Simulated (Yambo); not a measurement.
# CdTe (F-43m) in Yambo: a series of runs

Runs on CdTe. Level: PBE. Tasks: optical spectrum.

Program: Yambo 5.3.0. These are calculated values, not measurements. Logs are shortened: lines on timing, memory, paths and dates and some standing lists are left out, and cuts for length are marked.

**What was measured.**

From a printed reference work, data compilation, for a bulk crystal of CdTe at 0 K: band gap 1.607 eV.

How close the calculation comes is told below.

### Step 1. Starting point

The structure is cubic, space group F-43m (No. 216). Conventional cell: a = 6.410 Å, b = 6.410 Å, c = 6.410 Å, α = 90.00°, β = 90.00°, γ = 90.00°. Te (site symmetry -43m) has 4 Cd at 2.78 Å as nearest neighbours. Around Cd (site symmetry -43m) lie 4 Te at 2.78 Å.

### Step 2. Optical spectrum, PBE

optics4.in

```
optics
chi
Chimod= "HARTREE"
% BndsRnXd
 1 | 33 |
%
NGsBlkXd= 4 Ry
% LongDrXd
 1 | 1 | 1 |
%
% QpntsRXd
 1 | 1 |
%
% EnRngeXd
 0 | 30 | eV
%
% DmRngeXd
 0.1 | 0.1 | eV
%
ETStpsXd= 150
```

scf.in

```
&CONTROL
  calculation = 'scf'
  prefix = 'pwscf'
  outdir = './tmp'
  pseudo_dir = './pseudo'
/
&SYSTEM
  ibrav = 0
  A = 4.53255447
  nat = 2
  ntyp = 2
  ecutwfc = 82
  nbnd = 26
  occupations = 'smearing'
  smearing = 'fd'
  degauss = 0.00367493
  force_symmorphic = .true.
/
&ELECTRONS
  conv_thr = 4d-10
  electron_maxstep = 120
  mixing_beta = 0.5
/
ATOMIC_SPECIES
Te   127.6000 Te.upf
Cd   112.4140 Cd.upf
CELL_PARAMETERS alat
   0.0000000000    0.7071067808    0.7071067808
   0.7071067808    0.0000000000    0.7071067808
   0.7071067808    0.7071067808    0.0000000000
ATOMIC_POSITIONS alat
Te     1.0606601712    1.0606601712    1.0606601712
Cd     0.0000000000    0.0000000000    0.0000000000
K_POINTS automatic
8 8 8 0 0 0
```

nscf.in

```
&CONTROL
  calculation = 'nscf'
  prefix = 'pwscf'
  outdir = './tmp'
  pseudo_dir = './pseudo'
/
&SYSTEM
  ibrav = 0
  A = 4.53255447
  nat = 2
  ntyp = 2
  ecutwfc = 82
  nbnd = 38
  occupations = 'fixed'
  force_symmorphic = .true.
/
&ELECTRONS
  conv_thr = 1d-08
  diago_full_acc = .true.
  diago_thr_init = 1d-06
/
ATOMIC_SPECIES
Te   127.6000 Te.upf
Cd   112.4140 Cd.upf
CELL_PARAMETERS alat
   0.0000000000    0.7071067808    0.7071067808
   0.7071067808    0.0000000000    0.7071067808
   0.7071067808    0.7071067808    0.0000000000
ATOMIC_POSITIONS alat
Te     1.0606601712    1.0606601712    1.0606601712
Cd     0.0000000000    0.0000000000    0.0000000000
K_POINTS automatic
6 6 6 0 0 0
```

Potentials or basis: unnamed-code NC SR PBE.

The run is started by

```bash
> OMP_NUM_THREADS=1 pw.x -in scf.in > scf.out
> OMP_NUM_THREADS=1 pw.x -in nscf.in > nscf.out
> cd tmp/pwscf.save; p2y; mv SAVE ../..; cd ../..
> OMP_NUM_THREADS=1 yambo
> OMP_NUM_THREADS=1 yambo -F optics4.in -J optics4 -C optics4_out
```

Yambo's report:

```text
[... set-up lines left out ...]
   Brillouin Zone Q/K grids (IBZ/BZ)                :   16  216   16  216
   RL vectors                                       :   6855 [WF]
   Fragmentation                                    : yes
   Electronic Temperature                           :  0.000000 [K]
   Bosonic    Temperature                           :  0.000000 [K]
   DIP band range                                   :    1   33
   DIP band range limits                            :  18  19
   DIP e/h energy range                             : -1.000000 -1.000000 [eV]
   RL vectors in the sum                            :   6855
   [r,Vnl] included                                 : yes
   Bands ordered                                    : yes
   Direct v evaluation                              : no
   Approach used                                    : G-space v
   Dipoles computed                                 : R V P [G-space]
   Wavefunctions                                    : Perdew, Burke & Ernzerhof(X)+Perdew, Burke & Ernzerhof(C)

  [WARNING] [r,Vnl^pseudo] included in position and velocity dipoles.

  [WARNING] In case H contains other non local terms, these are neglected

 [05] Optics
 ===========

 [X-CG] R(p) Tot o/o(of R):    2779   58320     100
```

o-optics4.eel_q1_inv_rpa_dyson:

```text
# Electron Energy Loss @ Q(1):  0.577350269     0.577350269     0.577350269    [q->0 direction]
#
# [ X ] Hartree size                              :   65
# [GEN] GF Energies                               : Perdew, Burke & Ernzerhof(X)+Perdew, Burke & Ernzerhof(C)
# [GEN] Green`s Function                          : T-ordered
#
# [GEN] Gauge                                     : Length
# [GEN] [r,Vnl] included                          : yes
#
#    E[1] [eV]          Im(eel)            Re(eel)            Im(eel_o)          Re(eel_o)
#
        0.000000           0.004025          -0.101365           0.003613          -0.092188
        0.201342           0.004307          -0.100121           0.003850          -0.091131
        0.402685           0.005446          -0.095899           0.004815          -0.087544
        0.604027           0.009225          -0.086489           0.008086          -0.079524
        0.805369           0.029616          -0.065328           0.026582          -0.061743
        1.006711           0.083799          -0.138091           0.062232          -0.125424
[... 142 lines left out ...]
        29.79866           0.052961          -1.618065           0.020028          -1.498605
        30.00000           0.039028          -1.583488           0.019491          -1.478542
#
```

o-optics4.eps_q1_inv_rpa_dyson:

```text
# Absorption @ Q(1):  0.577350269     0.577350269     0.577350269    [q->0 direction]
#
# [ X ] Hartree size                              :   65
# [GEN] GF Energies                               : Perdew, Burke & Ernzerhof(X)+Perdew, Burke & Ernzerhof(C)
# [GEN] Green`s Function                          : T-ordered
#
# [GEN] Gauge                                     : Length
# [GEN] [r,Vnl] included                          : yes
#
#    E[1] [eV]          Im(eps)            Re(eps)            Im(eps_o)          Re(eps_o)
#
        0.000000           0.391150           9.849834           0.424479           10.83082
        0.201342           0.428894           9.969474           0.462762           10.95363
        0.402685           0.590287           10.39412           0.626401           11.38839
        0.604027           1.219386           11.43213           1.265544           12.44620
        0.805369           5.756392           12.69777           5.882599           13.66365
        1.006711           3.211734           5.292577           3.174472           6.397878
[... 142 lines left out ...]
        29.79866           0.020207           0.617361           0.008916           0.667168
        30.00000           0.015556           0.631134           0.008914           0.676224
#
```

It took 2.5 min on 1 thread of Arm Neoverse V1, shared host; peak memory 0.42 GiB.

What came out:

| Item | Value |
| --- | --- |
| Band gap on the k mesh, mean-field level | 0.87 eV, direct |
| Electronic dielectric constant along the field | 9.85 |
| Electronic dielectric constant along the field, independent particles | 10.83 |
| Peak of the energy-loss function | 14.5 eV |

Dielectric function (along the field direction of the input):
| energy (eV) | real part | imaginary part |
| --- | --- | --- |
| 0.40 | 10.39 | 0.59 |
| 0.81 | 12.70 | 5.76 |
| 1.21 | 7.31 | 1.01 |
| 1.81 | 11.51 | 1.28 |
| 2.21 | 8.11 | 12.14 |
| 2.82 | 1.74 | 5.29 |
| 3.22 | 4.14 | 6.45 |
| 3.83 | 7.84 | 9.08 |
| 4.23 | 3.08 | 8.15 |
| 4.83 | -2.61 | 5.27 |
| 5.23 | 0.23 | 7.69 |
| 5.84 | 3.10 | 5.82 |
| 6.24 | -1.76 | 6.01 |
| 6.85 | -1.82 | 4.56 |
| 7.25 | -1.63 | 4.32 |
| 7.85 | -2.34 | 1.91 |
| 8.26 | -1.21 | 1.84 |
| 8.86 | -0.76 | 1.23 |
| 9.26 | -0.58 | 1.28 |
| 9.87 | -1.22 | 1.29 |
| 10.27 | -0.21 | 0.79 |
| 10.87 | 0.03 | 0.73 |
| 11.28 | -0.19 | 1.26 |
| 11.88 | -0.01 | 0.85 |
| 12.28 | -0.01 | 0.98 |
| 12.89 | -0.01 | 0.64 |
| 13.29 | 0.16 | 0.76 |
| 13.89 | 0.29 | 0.70 |
| 14.30 | 0.06 | 0.65 |
| 14.90 | 0.25 | 0.53 |
| 15.30 | 0.28 | 0.56 |
| 15.91 | 0.37 | 0.54 |
| 16.31 | 0.29 | 0.44 |
| 16.91 | 0.42 | 0.44 |
| 17.32 | 0.50 | 0.38 |
| 17.92 | 0.57 | 0.46 |
| 18.32 | 0.47 | 0.43 |
| 18.93 | 0.59 | 0.49 |
| 19.33 | 0.56 | 0.55 |
| 19.93 | 0.60 | 0.55 |

Energy-loss function:
```json
{"energy (eV)": "0.0", "loss": "0.004"}
{"energy (eV)": "1.2", "loss": "0.019"}
{"energy (eV)": "2.6", "loss": "0.047"}
{"energy (eV)": "3.8", "loss": "0.063"}
{"energy (eV)": "5.2", "loss": "0.130"}
{"energy (eV)": "6.4", "loss": "0.155"}
{"energy (eV)": "7.9", "loss": "0.209"}
{"energy (eV)": "9.1", "loss": "0.557"}
{"energy (eV)": "10.5", "loss": "0.842"}
{"energy (eV)": "11.7", "loss": "1.258"}
{"energy (eV)": "13.1", "loss": "1.298"}
{"energy (eV)": "14.3", "loss": "1.536"}
{"energy (eV)": "15.7", "loss": "1.202"}
{"energy (eV)": "16.9", "loss": "1.177"}
{"energy (eV)": "18.3", "loss": "1.063"}
{"energy (eV)": "19.5", "loss": "1.113"}
{"energy (eV)": "20.9", "loss": "0.982"}
{"energy (eV)": "22.1", "loss": "0.724"}
{"energy (eV)": "23.6", "loss": "0.811"}
{"energy (eV)": "24.8", "loss": "0.511"}
{"energy (eV)": "26.2", "loss": "0.652"}
{"energy (eV)": "27.4", "loss": "0.701"}
{"energy (eV)": "28.8", "loss": "0.096"}
{"energy (eV)": "30.0", "loss": "0.039"}
```

Caveat: spectra need much finer meshes, so this one isn't converged; these spectra lack excitons; spin-orbit coupling is left out, which moves the levels of the heavy elements.

### Step 3. Optical spectrum, PBE

optics5.in

```
optics
chi
tddft
Chimod= "LRC"
% BndsRnXd
 1 | 33 |
%
NGsBlkXd= 2 Ry
% LongDrXd
 0 | 1 | 0 |
%
% QpntsRXd
 1 | 1 |
%
% EnRngeXd
 0 | 15 | eV
%
% DmRngeXd
 0.2 | 0.2 | eV
%
ETStpsXd= 300
LRC_alpha= -0.1
```

scf.in is that of step 2.

nscf.in is that of step 2.

Potentials or basis: unnamed-code NC SR PBE.

The run is started by

```bash
> OMP_NUM_THREADS=1 pw.x -in scf.in > scf.out
> OMP_NUM_THREADS=1 pw.x -in nscf.in > nscf.out
> cd tmp/pwscf.save; p2y; mv SAVE ../..; cd ../..
> OMP_NUM_THREADS=1 yambo
> OMP_NUM_THREADS=1 yambo -F optics5.in -J optics5 -C optics5_out
```

Yambo's report:

```text
[... set-up lines left out ...]
   Brillouin Zone Q/K grids (IBZ/BZ)                :   16  216   16  216
   RL vectors                                       :   6855 [WF]
   Fragmentation                                    : yes
   Electronic Temperature                           :  0.000000 [K]
   Bosonic    Temperature                           :  0.000000 [K]
   DIP band range                                   :    1   33
   DIP band range limits                            :  18  19
   DIP e/h energy range                             : -1.000000 -1.000000 [eV]
   RL vectors in the sum                            :   6855
   [r,Vnl] included                                 : yes
   Bands ordered                                    : yes
   Direct v evaluation                              : no
   Approach used                                    : G-space v
   Dipoles computed                                 : R V P [G-space]
   Wavefunctions                                    : Perdew, Burke & Ernzerhof(X)+Perdew, Burke & Ernzerhof(C)

  [WARNING] [r,Vnl^pseudo] included in position and velocity dipoles.

  [WARNING] In case H contains other non local terms, these are neglected

 [05] Optics
 ===========

 [X-CG] R(p) Tot o/o(of R):    2779   58320     100
```

o-optics5.eps_q1_inv_LRC_dyson:

```text
# Absorption @ Q(1):   0.00000000      1.00000000      0.00000000    [q->0 direction]
#
# [ X ] Hartree size                              :  27
# [GEN] GF Energies                               : Perdew, Burke & Ernzerhof(X)+Perdew, Burke & Ernzerhof(C)
# [GEN] Green`s Function                          : T-ordered
#
# [GEN] Gauge                                     : Length
# [GEN] [r,Vnl] included                          : yes
#
#    E[1] [eV]          Im(eps)            Re(eps)            Im(eps_o)          Re(eps_o)
#
        0.000000           0.912973           10.59147           0.831875           10.74234
        0.050167           0.917647           10.59840           0.835786           10.74841
        0.100334           0.931910           10.61931           0.847717           10.76673
        0.150502           0.956511           10.65454           0.868287           10.79759
        0.200669           0.992791           10.70465           0.898599           10.84148
        0.250836           1.042828           10.77042           0.940362           10.89905
[... 292 lines left out ...]
        14.94983           0.552162           0.283230           0.487023           0.137203
        15.00000           0.546784           0.292509           0.487048           0.150920
#
```

Wall time 2.4 min (1 thread of Arm Neoverse V1, shared host); peak memory 0.42 GiB.

Results:

```yaml
Band_gap_on_the_k_mesh_mean-field_level: 0.87 eV, direct
Electronic_dielectric_constant_along_the_field: 10.59
Electronic_dielectric_constant_along_the_field_independent_particles: 10.74
```

Dielectric function (along the field direction of the input):
| energy (eV) | real part | imaginary part |
| --- | --- | --- |
| 0.25 | 10.77 | 1.04 |
| 0.60 | 11.67 | 2.30 |
| 1.00 | 7.61 | 3.87 |
| 1.35 | 8.97 | 1.65 |
| 1.76 | 11.57 | 2.42 |
| 2.11 | 12.67 | 8.23 |
| 2.51 | 9.28 | 9.02 |
| 2.86 | 4.34 | 6.50 |
| 3.26 | 5.16 | 6.08 |
| 3.61 | 8.77 | 6.91 |
| 4.01 | 4.29 | 12.28 |
| 4.36 | 2.45 | 10.21 |
| 4.77 | -1.84 | 7.10 |
| 5.17 | 0.34 | 6.37 |
| 5.52 | 0.09 | 5.66 |
| 5.92 | 0.84 | 6.79 |
| 6.27 | -1.59 | 5.94 |
| 6.67 | -2.09 | 4.49 |
| 7.02 | -1.71 | 3.75 |
| 7.42 | -1.96 | 3.52 |
| 7.78 | -2.16 | 2.42 |
| 8.18 | -1.39 | 1.96 |
| 8.53 | -1.48 | 1.55 |
| 8.93 | -0.69 | 1.38 |
| 9.28 | -0.55 | 1.40 |
| 9.68 | -0.59 | 1.56 |
| 10.08 | -0.55 | 0.99 |
| 10.43 | -0.23 | 1.09 |
| 10.84 | -0.15 | 0.91 |
| 11.19 | -0.13 | 1.12 |
| 11.59 | -0.15 | 0.83 |
| 11.94 | -0.02 | 0.85 |
| 12.34 | -0.02 | 0.83 |
| 12.69 | 0.07 | 0.80 |
| 13.09 | 0.14 | 0.71 |
| 13.44 | 0.14 | 0.67 |
| 13.85 | 0.27 | 0.69 |
| 14.20 | 0.15 | 0.69 |
| 14.60 | 0.27 | 0.57 |
| 15.00 | 0.29 | 0.55 |

Caveat: the long-range kernel's strength is typed, not fitted to the crystal's screening; spectra need much finer meshes, so this one isn't converged; independent-particle spectra lack excitons; spin-orbit coupling is left out, which moves the levels of the heavy elements. A k mesh can miss the band edges.

### Step 4. Optical spectrum, PBE

optics6.in

```
optics
chi
Chimod= "HARTREE"
% BndsRnXd
 1 | 33 |
%
NGsBlkXd= 6 Ry
% LongDrXd
 1 | 0 | 0 |
%
% QpntsRXd
 1 | 1 |
%
% EnRngeXd
 0 | 15 | eV
%
% DmRngeXd
 0.1 | 0.1 | eV
%
ETStpsXd= 300
```

scf.in is that of step 3.

nscf.in is that of step 3.

Potentials or basis: unnamed-code NC SR PBE.

The run is started by

```bash
> OMP_NUM_THREADS=1 pw.x -in scf.in > scf.out
> OMP_NUM_THREADS=1 pw.x -in nscf.in > nscf.out
> cd tmp/pwscf.save; p2y; mv SAVE ../..; cd ../..
> OMP_NUM_THREADS=1 yambo
> OMP_NUM_THREADS=1 yambo -F optics6.in -J optics6 -C optics6_out
```

Yambo's report:

```text
[... set-up lines left out ...]
   Brillouin Zone Q/K grids (IBZ/BZ)                :   16  216   16  216
   RL vectors                                       :   6855 [WF]
   Fragmentation                                    : yes
   Electronic Temperature                           :  0.000000 [K]
   Bosonic    Temperature                           :  0.000000 [K]
   DIP band range                                   :    1   33
   DIP band range limits                            :  18  19
   DIP e/h energy range                             : -1.000000 -1.000000 [eV]
   RL vectors in the sum                            :   6855
   [r,Vnl] included                                 : yes
   Bands ordered                                    : yes
   Direct v evaluation                              : no
   Approach used                                    : G-space v
   Dipoles computed                                 : R V P [G-space]
   Wavefunctions                                    : Perdew, Burke & Ernzerhof(X)+Perdew, Burke & Ernzerhof(C)

  [WARNING] [r,Vnl^pseudo] included in position and velocity dipoles.

  [WARNING] In case H contains other non local terms, these are neglected

 [05] Optics
 ===========

 [X-CG] R(p) Tot o/o(of R):    2779   58320     100
```

o-optics6.eps_q1_inv_rpa_dyson:

```text
# Absorption @ Q(1):   1.00000000      0.00000000      0.00000000    [q->0 direction]
#
# [ X ] Hartree size                              :  137
# [GEN] GF Energies                               : Perdew, Burke & Ernzerhof(X)+Perdew, Burke & Ernzerhof(C)
# [GEN] Green`s Function                          : T-ordered
#
# [GEN] Gauge                                     : Length
# [GEN] [r,Vnl] included                          : yes
#
#    E[1] [eV]          Im(eps)            Re(eps)            Im(eps_o)          Re(eps_o)
#
        0.000000           0.389405           9.824576           0.424479           10.83077
        0.050167           0.391568           9.831711           0.426681           10.83812
        0.100334           0.398188           9.853322           0.433420           10.86039
        0.150502           0.409668           9.890039           0.445105           10.89822
        0.200669           0.426744           9.942969           0.462485           10.95272
        0.250836           0.450592           10.01379           0.486751           11.02560
[... 292 lines left out ...]
        14.94983           0.535136           0.265873           0.450363           0.138358
        15.00000           0.524956           0.272492           0.449431           0.152294
#
```

It took 3.2 min on 1 thread of Arm Neoverse V1, shared host; peak memory 0.58 GiB.

What came out:

```
Band gap on the k mesh, mean-field level                              : 0.87 eV, direct
Electronic dielectric constant along the field                        : 9.82
Electronic dielectric constant along the field, independent particles : 10.83
```

Dielectric function (along the field direction of the input):
```tsv
energy (eV)	real part	imaginary part
0.25	10.01	0.45
0.60	11.39	1.20
1.00	5.25	3.30
1.35	8.26	0.75
1.76	10.92	1.07
2.11	15.81	7.78
2.51	12.20	6.77
2.86	2.91	4.26
3.26	3.87	5.60
3.61	10.60	4.31
4.01	6.85	16.20
4.36	4.38	9.47
4.77	-3.25	6.90
5.17	1.52	6.91
5.52	0.59	6.46
5.92	2.43	7.52
6.27	-1.43	6.00
6.67	-2.40	4.38
7.02	-1.92	3.50
7.42	-2.16	3.71
7.78	-2.79	2.38
8.18	-1.46	1.95
8.53	-2.11	1.35
8.93	-0.60	1.30
9.28	-0.53	1.28
9.68	-0.46	1.83
10.08	-0.62	0.89
10.43	-0.14	1.14
10.84	-0.11	0.66
11.19	-0.05	1.14
11.59	-0.18	0.68
11.94	0.02	0.84
12.34	-0.13	0.96
12.69	0.08	1.00
13.09	0.15	0.74
13.44	0.05	0.66
13.85	0.29	0.69
14.20	0.04	0.71
14.60	0.26	0.56
15.00	0.27	0.52
```

Caveat: spectra need much finer meshes, so this one isn't converged; these spectra lack excitons; spin-orbit coupling is left out, which moves the levels of the heavy elements. A k mesh can miss the band edges.

(Continued in part 2 of 2.)
